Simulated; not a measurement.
Density of states of ZrTiSe4 (P2/m, a = 6.014 Å, b = 3.603 Å, c = 6.248 Å, α = 90.00°, β = 90.02°, γ = 90.00°), in states per eV and primitive cell, averaged over bins of 0.5 eV. The calculation used DFT PBEsol, scalar-relativistic, plane waves, PAW.

Settings: cutoff 420 eV, Γ-centred mesh 6×10×6 on the computed 6-atom cell, Gaussian smearing of 0.10 eV; no spin polarisation.

The cell is relaxed at this level. The states (both spins) are summed by tetrahedra on a 9×15×9 mesh at the self-consistent density. Energies are bin centres; the table starts no lower than −8 eV and ends at 6 eV, or lower where the solved bands end.

It is a metal at this level.

```tsv
E − E_F (eV)	total	Se 4p	Ti 3d	Zr 4d	Se 4s
-5.10	1.50	1.02	0.10	0.17	0.02
-4.60	4.46	3.20	0.30	0.49	0.09
-4.10	6.03	4.68	0.39	0.55	0.11
-3.60	3.23	2.34	0.22	0.32	0.13
-3.10	4.82	3.42	0.51	0.57	0.10
-2.60	9.84	6.41	1.59	1.47	0.16
-2.10	6.35	4.44	0.95	0.67	0.13
-1.60	5.03	3.99	0.42	0.38	0.09
-1.10	4.39	3.53	0.37	0.33	0.05
-0.60	1.70	1.31	0.19	0.15	0.02
-0.10	1.05	0.59	0.27	0.15	0.01
0.40	3.26	0.63	1.82	0.66	0.04
0.90	4.67	0.84	2.77	0.91	0.04
1.40	4.86	1.05	3.21	0.49	0.02
1.90	4.67	0.74	1.35	2.42	0.03
2.40	5.07	1.01	1.22	2.59	0.05
2.90	4.84	1.53	1.84	1.16	0.09
3.40	4.25	1.45	1.56	0.98	0.07
3.90	1.31	0.38	0.03	0.71	0.06
4.40	2.89	0.92	0.07	1.45	0.11
4.90	3.34	0.95	0.07	1.43	0.14
5.40	1.08	0.21	0.02	0.31	0.06
```

The columns after the total are the main Löwdin projections on the occupied valence shells of the potentials; 5 others are left out. The rest of the total lies in those, in shells that are empty in the free atom, which aren't projected, and between the atoms.

The cell holds layers, and where no dispersion correction was added their binding is poorly described.

A ferromagnetic start lost its moments in a first run, so spin was left out; other magnetic orders weren't tried.

Closed-shell ions balance this formula, so the missing gap can be the error of a semilocal functional.

Cost: 1 run of about 3.8 core-minutes, on Arm Neoverse V2 (shared hosts).